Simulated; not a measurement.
A (001) slab of Ti2C (R-3m (No. 166)), 8 planes, outer planes Ti (top) and Ti (bottom), with 8 atoms (Ti6C2) in a surface cell of A = 8.071 Å², as cut from the bulk:

```
CELL_PARAMETERS angstrom
3.05281 0.00000 0.00000
-1.52640 2.64381 0.00000
0.00000 0.00000 27.05161
ATOMIC_POSITIONS crystal
Ti 0.00000 0.00000 0.27725
Ti 0.33333 0.66667 0.36989
C 0.00000 0.00000 0.41178
Ti 0.66667 0.33333 0.45368
Ti 0.00000 0.00000 0.54632
C 0.66667 0.33333 0.58822
Ti 0.33333 0.66667 0.63011
Ti 0.66667 0.33333 0.72275
```

Theory: DFT PBEsol, scalar-relativistic, plane waves, PAW. Settings: cutoff 420 eV, Γ-centred mesh 12×12×1 on the computed 8-atom cell, Gaussian smearing of 0.10 eV; no spin polarisation.

The relaxed slab holds 2 formula units of Ti2C and 2 further Ti. Against those formula units in the bulk and the further Ti in its standard state it lies 2.568 eV higher. The formation energy of Ti2C from the standard states is -2.121 eV a formula unit (uncorrected, no zero-point or thermal terms).

(1) Over what range can the chemical potential of Ti vary, and what is the surface energy at both ends?

(2) How does its energy depend on growth conditions?

Answers

(1) In contact with the bulk, 2μ(Ti) + μ(C) is fixed. With Δμ counted from the standard states, Δμ(Ti) ≤ 0 keeps elemental Ti from forming, and Δμ(C) ≤ 0 requires Δμ(Ti) ≥ ΔH/2 = -1.060 eV. Other compounds of Ti and C can narrow this range. Then γ, the mean of both faces, = [2.568 eV − 2.00·Δμ(Ti)]/(2A). At the Ti-rich end (Δμ = 0): 2.568/(2 × 8.071) × 16.02 = 2.55 J/m². At the Ti-poor end: (2.568 + 2.120)/(2 × 8.071) × 16.02 = 4.65 J/m².

(2) It carries an excess of Ti, so its energy falls by 1.98 J/m² for each eV that μ(Ti) rises: Ti-rich conditions lower it; whether it appears depends on the other terminations.

The termination costs 2.55 J/m² even at its most favourable limit. In the bulk, carbon fills every other interlayer between Ti planes. Here the cut runs through a filled interlayer and removes its carbon, so the outermost Ti loses all its C neighbours and is held to the Ti–C–Ti block beneath only by metallic Ti–Ti bonding. The C atoms that remain in the slab keep all six Ti neighbours, so the value at the Ti-rich limit, counted against bulk Ti2C and elemental Ti, does not reflect a net loss of Ti–C bonds. A cut through an empty interlayer would leave every Ti its C neighbours and give a stoichiometric, also Ti-terminated surface, which is probably preferred at least under Ti-poor conditions.

The two faces of the cut are related by inversion, so the mean surface energy should hold for each of them. The Ti-poor value of 4.65 J/m² is best read as a formal bound: it corresponds to equilibrium with elemental carbon, where Ti2C would be expected to convert to the very stable rocksalt TiC.

Cost: 6 of the runs behind this (inputs of 2 to 8 atoms) took 0.39 s to 7.4 min of wall time each (median 23 s), on 1 to 4 threads of Intel Xeon 6975P-C (Granite Rapids) or Intel Xeon at 2.5 GHz (Skylake/Cascade Lake), where recorded. Among them: PBEsol single point (2 runs, 3 to 8 atoms), 4.7 to 42 s each on one thread; PBEsol cell relaxation (3 atoms), 69 s on one thread; PBEsol relaxation (8 atoms), 7.4 min on one thread. Launch command of the longest: `dft run input.yaml --threads 1 --pin off --max-ram 2560MiB --backend cpu --events-out ev --progress --plain --runs-dir out`. Each time covers all that its run computed. Some hosts were shared with other jobs. The program was a development build.
